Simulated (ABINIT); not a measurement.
Input of an ABINIT 10.8.3 (patched build) run:

Contents of run.abi:

```
# Datasets: one volume each
ndtset 7
getwfk -1
scalecart1 3*0.9795861087
scalecart2 3*0.9864848297
scalecart3 3*0.9932883884
scalecart4 3*1.0000000000
scalecart5 3*1.0066227096
scalecart6 3*1.0131594038
scalecart7 3*1.0196128224

# Pseudopotentials
pp_dirpath "./"
pseudos "Pt.GGA_PBE-JTH.xml, Te.GGA_PBE-JTH.xml"

# Structure
acell 3*1.0 Angstrom
rprim
     4.0100000000     0.0000000000     0.0000000000
    -2.0050000000     3.4727618692     0.0000000000
     0.0000000000     0.0000000000     5.2010000000
ntypat 2
znucl 78 52
natom 3
typat 1 2 2
xred
     0.0000000000     0.0000000000     0.0000000000
     0.6666666667     0.3333333333     0.7500000000
     0.3333333333     0.6666666667     0.2500000000

# Plane-wave basis
ecut 16.0
pawecutdg 32.0
pawxcdev 0

# k points
kptopt 1
ngkpt 8 8 5
nshiftk 1
shiftk 0.0 0.0 0.0

# Exchange and correlation
ixc 11

# Bands and occupations
nband 15
occopt 3
tsmear 0.05 eV

# SCF cycle
nstep 100
tolvrs 1.0e-9

# Output
iomode 3
prtwf 1
prtden 0
prteig 0
prtebands 0
enunit 2
```

Potentials or basis: JTH PAW PBE v2.0.

Launch:

```bash
$ abinit run.abi > log 2>&1
```

Predict the bulk modulus at fixed shape and positions.

91 GPa (rough).

Estimate the equilibrium volume.

26.34 Å³/atom (rough: see the caveat).

Energy against volume, from the lowest point:
| volume (Å³/atom) | energy (meV/atom) |
| --- | --- |
| 22.694 | 188.89 |
| 23.177 | 134.38 |
| 23.660 | 90.46 |
| 24.143 | 56.07 |
| 24.626 | 30.10 |
| 25.108 | 11.67 |
| 25.591 | 0.00 |

Caveat: pressures at fixed basis lie under the slope of the energies; the minimum lies near or beyond the end of the volumes run; the cell was scaled at fixed shape and fractional positions, which overstates the stiffness of a crystal with free parameters, most of all of layers and chains. Spin-orbit coupling is left out, which matters for the levels of Pt, Te.

A run of the PBE equation of state behind this (3 atoms in its input) took 4.6 min (wall time) on one thread of Intel Xeon Platinum 8488C (Sapphire Rapids). The host was shared with other jobs, which can slow a run.
